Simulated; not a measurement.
A crystal relaxed with r2SCAN has space group I4/mmm (No. 139) and a = 4.196 Å, c = 13.474 Å.

```
atom  site       x       y       z
  Ba    4e  0.0000  0.0000  0.3526
  Xx    2a  0.0000  0.0000  0.0000
   O    4e  0.0000  0.0000  0.1572
   O    4c  0.0000  0.5000  0.0000
```

r2SCAN gives an indirect gap of 3.62 eV, from k = (-0.141, 0.135, 0.141) to Γ; the least direct gap is 3.77 eV at Γ. A second conduction valley, at M, lies only 21 meV higher, so their order isn't settled. The HSE06 gap is indirect, 4.61 eV (k = (-0.141, 0.135, 0.141) to Γ), below the direct gap of 4.79 eV at Γ. A second conduction valley, at M, lies only 26 meV higher, so their order isn't settled. PBE gives an indirect gap of 3.12 eV, from S₀–Γ (0.50 of the way from S₀) to Γ; the least direct gap is 3.26 eV at Γ. A second conduction valley, at M, lies only 21 meV higher, so their order isn't settled. Meshes: r2SCAN 8×8×8, HSE06 6×6×6, PBE 8×8×8.

Q: Which element is Xx?
A. Ti
B. Sn
C. Hf
D. Zr

A: D. Xx is Zr: a 7-atom cell of Ba₂ZrO₄ started from a crystallographic database. Ba is surrounded by 9 O at 2.63–2.97 Å; Zr is surrounded by 6 O at 2.10–2.12 Å; O is surrounded by 1 Zr at 2.12 Å and 5 Ba at 2.63–2.97 Å; O is surrounded by 2 Zr at 2.10 Å and 4 Ba at 2.89 Å.

(Simulation; spin polarisation is off.)

Spin-orbit coupling is left out.

Where an edge lies off the special points, it is a point of the mesh or the k point where a search put PBE's edge or least direct gap, reused for the other functionals, whose own edges may lie a little apart; PBE's own value is read along its path and can be a few hundredths of an eV high.

Coordinates of k points refer to the reciprocal vectors of the primitive cell of the runs.

Time and hardware: 6 timed runs behind this (inputs of 7 atoms) took 10 s to 3.6 min of wall time each (median 66 s), on 2 threads of AMD EPYC 7R13 (Zen 3), plus one NVIDIA H100 GPU for 2 of the runs. Of these: PBE band structure, 10 s on 2 threads; r2SCAN single point, 18 s on 2 threads; PBE relaxation, 57 s on 2 threads; r2SCAN relaxation, 76 s on 2 threads; HSE06 single point, 3.6 min on one NVIDIA H100 GPU, with 2 threads. Each time covers all that its run computed. The hosts were shared, so the times are rough. The program was a development build.
